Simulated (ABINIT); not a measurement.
TiPd in ABINIT: convergence with k mesh

TiPd:

```xyz
2
Lattice="3.1800 0.0000 0.0000 0.0000 3.1800 0.0000 0.0000 0.0000 3.1800" Properties=species:S:1:pos:R:3 pbc="T T T"
Pd    0.0000    0.0000    0.0000
Ti    1.5900    1.5900    1.5900
```

| Quantity | Value |
| --- | --- |
| Program | ABINIT 10.8.3 (patched build) |
| Task | single point |
| Functional | PBE |
| Potentials or basis | JTH PAW PBE v2.0 |
| Cutoff | 599 eV |
| k mesh | 2 × 2 × 2 |
| Occupations | gaussian, width 0.05 eV |
| Spin | no spin polarisation |

These are the settings of the first run; the series varies k mesh, with any setting tied to it.

Hardware: 1 thread of Arm Neoverse V2, with other jobs on the host.

```csv
k mesh,"energy less the tightest run, at zero smearing (meV/atom)",pressure (GPa),SCF cycles,CPU time (s),peak memory (GiB)
2 × 2 × 2,395.10,5.46,32,9.5,0.1
4 × 4 × 4,-40.14,-0.66,29,15,0.1
5 × 5 × 5,42.21,0.55,31,18,0.1
6 × 6 × 6,4.67,-0.70,29,26,0.11
7 × 7 × 7,-6.17,-0.64,26,25,0.11
8 × 8 × 8,7.69,-0.26,25,37,0.12
10 × 10 × 10,-1.72,-0.37,32,71,0.13
12 × 12 × 12,0.00,-0.56,26,86,0.15
```

Not settled before the last step: the energy (to 1 meV/atom), the pressure (to 0.1 GPa). Meshes of other sizes hit other points, so gaps and Fermi surfaces needn't settle smoothly. The tightest run that finished is the yardstick and may itself not be fully converged.
